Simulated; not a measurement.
Space group I4/mmm (No. 139). a = 3.266 Å, b = 3.266 Å, c = 11.532 Å, α = 90.00°, β = 90.00°, γ = 90.00°
```
atom site symmetry x y z
  Zr    4e       4mm  0.0000  0.0000  0.3402
  Au    2a     4/mmm  0.0000  0.0000  0.0000
```

Equation of state of this Zr2Au structure (not necessarily the ground state), with shape and atoms relaxed at each volume where symmetry leaves them free. It has no gap at any of these volumes. The calculation used an electronic-structure code, DFT PBEsol, scalar-relativistic, plane waves, PAW.

Plane waves to 420 eV, a k mesh through Γ of 18×18×18 on the computed 3-atom cell and Gaussian smearing (0.10 eV); no spin polarisation.

```csv
V (Å³/atom),E − E(largest V) (meV/atom),P (GPa)
18.037,73.44,18.78
18.652,8.49,14.95
19.267,-37.79,9.26
19.882,-63.58,4.30
20.497,-71.65,0.01
21.112,-64.46,-3.67
21.727,-44.17,-6.82
22.547,0.00,-10.31
```

Problem. Does one Birch–Murnaghan curve describe these points?

Solution. Not well: the fit leaves 0.56 meV/atom rms, which suggests a change of structure or state along the series.

Spin-orbit coupling is left out, which matters for the bands of heavy elements.

Timing: 8 of the runs behind this (inputs of 3 atoms) took 89 s to 5.2 min of wall time each (median 3.1 min), on one thread of Arm Neoverse V1 or Intel Xeon 6975P-C (Granite Rapids). The hosts were shared, and the program was a development build.
